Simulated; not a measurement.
Crystal: CrN.

```
Cr N
1.0
     0.00000    2.19986    2.19986
     2.19986    0.00000    2.19986
     2.19986    2.19986    0.00000
Cr N
1 1
Direct
  0.75000 0.75000 0.75000
  0.00000 0.00000 0.00000
```

The cell comes from a database or a generator and needn't be the stable form of this composition.

* Program: an electronic-structure code
* Task: relaxation of cell and atoms
* Functional: PBEsol
* Potentials or basis: built-in PAW
* Cutoff: 420 eV (not typed: the program's choice for these potentials)
* k mesh: 10 × 10 × 10
* Occupations: fermi-dirac, width 0.05 eV
* Spin: collinear spin, ferromagnetic start
* Starting moments: [3.0, 0.0] μB

At the start: volume 10.65 Å³/atom.

Task: Where does the relaxation end?

Result: It ends after 7 steps and the volume is 10.14 Å³/atom (-4.8 %); space group F-43m (No. 216, to 0.05 Å); moment 1.69 μB per cell.

The path:
```tsv
step	energy change (eV)	largest force (eV/Å)	volume (Å³)
1	0.0000	0.0000	21.29
2	-0.0247	0.0000	20.77
3	-0.0329	0.0000	20.32
4	-0.0329	0.0000	20.30
5	-0.0304	0.0000	20.30
6	-0.0305	0.0000	20.28
7	-0.0304	0.0000	20.28
```

Final structure:
```cif
data_structure
_symmetry_space_group_name_H-M 'P 1'
_symmetry_Int_Tables_number 1
_cell_length_a 3.0608
_cell_length_b 3.0608
_cell_length_c 3.0608
_cell_angle_alpha 60.000
_cell_angle_beta 60.000
_cell_angle_gamma 60.000
_cell_volume 20.28
loop_
_atom_site_label
_atom_site_type_symbol
_atom_site_fract_x
_atom_site_fract_y
_atom_site_fract_z
_atom_site_occupancy
Cr1 Cr 0.75000 0.75000 0.75000 1
N1 N 0.00000 0.00000 0.00000 1
```

Caveat: the plane-wave basis is chosen anew once the cell has moved, so the energies of steps on either side of that aren't comparable; the pressure holds a Pulay correction of +0.5 GPa for the finite cutoff; a cell with one magnetic atom can't hold antiferromagnetic order, which such compounds often take; the PAW data sets come from PBE, with cores solved anew for the run's functional, which leaves a small shift of forces and pressure.

Run time: the PBEsol cell relaxation behind this (2 atoms in its input) took 13 s (wall time) on 2 threads of AMD EPYC 7R43 (Zen 3), with a peak memory of 0.37 GiB. Command: `dft run input.yaml --threads 2 --pin off --max-ram 5632MiB --backend cpu --events-out ev --progress --plain --runs-dir out`. The host was shared, and the program was a development build.
